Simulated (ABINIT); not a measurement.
A run of ABINIT 10.8.3 (patched build):

run.abi

```
pp_dirpath "./"
pseudos "Sn.hgh, Se.hgh"

acell 3*1.0 Angstrom
rprim
     0.0673428500     3.8080432200     3.7581241800
     3.7495132100     0.0942431300     3.7312239000
     3.7592779600     3.7909076900     0.0844783900
ntypat 2
znucl 50 34
natom 4
typat 1 1 1 2
xred
     0.2362829500     0.2614729400     0.2363499000
     0.7665945900     0.7319778400     0.7459913700
     0.5189852300     0.5073278800     0.5183071600
     0.9781372300     0.9992213500     0.9993515700
chkprim 0
chksymtnons 0
tolsym 1.0e-6

ecut 734.707429 eV

kptopt 1
ngkpt 4 4 4
nshiftk 1
shiftk 0.0 0.0 0.0

ixc 7

nband 13
occopt 3
tsmear 0.00183747

nstep 100
tolvrs 1.0e-10

iomode 3
prtwf 0
prtden 0
prteig 0
prtebands 0
enunit 2
prtvol 2
```

Potentials or basis: HGH LDA.

Launch:

```bash
$ abinit run.abi > log 2>&1
```

Hardware: 1 thread of AMD EPYC 7R32 (Zen 2), on a shared host.

Task: Estimate the wall time of this run.

Result: Run time: 55 s on 1 thread of AMD EPYC 7R32 (Zen 2), on a shared host, peak memory 0.1 GiB. Counts: scf iterations 9, mpi ranks 1, k points 36, bands 13, plane waves 4689.
